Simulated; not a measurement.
# TiAu: biaxial strain in the a-b plane

The task here is to estimate one member of a computed series from the others.

Program: an electronic-structure code. Level of theory: DFT r2SCAN, scalar-relativistic, plane waves, PAW. These are calculated values, not measurements.

2 further runs of the same task are left out: 2 set aside as unsound or not needed.

## The system as given

Symmetry: Pm-3m, No. 221, cubic system. The conventional cell has a = 3.242 Å, b = 3.242 Å, c = 3.242 Å, α = 90.00°, β = 90.00°, γ = 90.00°. Around Ti (site symmetry m-3m) lie 8 Au at 2.81 Å. Au (site symmetry m-3m) is surrounded by 8 Ti at 2.81 Å.

Coordinates:

```
Ti Au
1.0
     3.24189    0.00000    0.00000
     0.00000    3.24189    0.00000
     0.00000    0.00000    3.24189
Ti Au
1 1
Cartesian
  1.6209 1.6209 1.6209
  0.0000 0.0000 0.0000
```

It is the result of an earlier relaxation at this level (volume 17.04 Å³/atom; gap on the mesh: none (metal)).

The unstrained cell was computed beforehand with the same settings: E(σ→0) = -15668.5168 eV for 2 atoms, gap none (metal).

The first run:

File input.yaml:

```yaml
crystal:
  lattice:
    - [3.1770506659, 0.0, 0.0]
    - [0.0, 3.1770506659, 0.0]
    - [0.0, 0.0, 3.2807910958]
  atoms:
    - { symbol: Ti, position: [0.5, 0.5, 0.5] }
    - { symbol: Au, position: [0.0, 0.0, 0.0] }
basis:
  ecutwfc: 500
kpoints:
  mp_grid: { grid: [16, 16, 16] }
hamiltonian:
  xc: r2scan
scf:
  occupations: { method: gaussian, width: 0.1 }
output:
  forces: true
  stress: true
  eigenvalues: true
relax:
  adjacent_minimum: "off"
  f_tol: 0.008
  max_steps: 40
  cell: { stress_tol: 0.015, fix: [a, b, gamma] }
```

The run is started by

```
> dft run input.yaml --threads 1 --pin off --max-ram 2560MiB --backend cpu --events-out ev --progress --plain --runs-dir out
```

Among the steps run: Strain -2.0 %; At +2.0 %; At -4.0 %; The cell strained by +4.0 %; Strain -6.0 %; Strain +6.0 %.

One table of the session follows, with a row left open; its other results are not shown here.

It belongs to the step «Energy and stress against strain (a metal throughout)». Lengths are those of the vectors of the cell that was run; stresses in GPa:

```
strain (%)  ΔE (meV/atom)  a (Å)  b (Å)  c (Å)
      -6.0          -36.3  3.047  3.047  3.700
      -4.0          -17.9  3.112  3.112  3.562
      -2.0           -3.3  3.177  3.177  3.393
      +0.0            0.0  3.242  3.242  3.242
      +2.0           -2.6  3.307  3.307  3.101
      +4.0              ?      ?      ?      ?
      +6.0          -12.1  3.436  3.436  2.869
```

Estimate the missing values for strain (%) = +4.0.

Worked estimate for «ΔE (meV/atom)». A straight line through the neighbours (2.0, -2.6) and (6.0, -12.1) gives -2.6 + (-12.1 + 2.6) × (4.0 − 2.0) / (6.0 − 2.0) = -7.3; a parabola fitted to 3 rows on both sides gives -6.6.

**Answer.** ΔE (meV/atom): -7.2; a (Å): 3.372; b (Å): 3.372; c (Å): 2.979. In «ΔE (meV/atom)» the line misses by -0.1 and the parabola by +0.6.

ΔE is over the unstrained cell. Stress in GPa, positive in compression, on the Cartesian axes of the input. 

Wall-clock times with 2 atoms in the input: r2SCAN single point, 13 s; r2SCAN cell relaxation (7 runs), 49 s to 5.2 min each. They ran on one thread of Arm Neoverse V1. The times give a sense of scale, and aren't a controlled comparison. The hosts were shared, and the program was a development build.
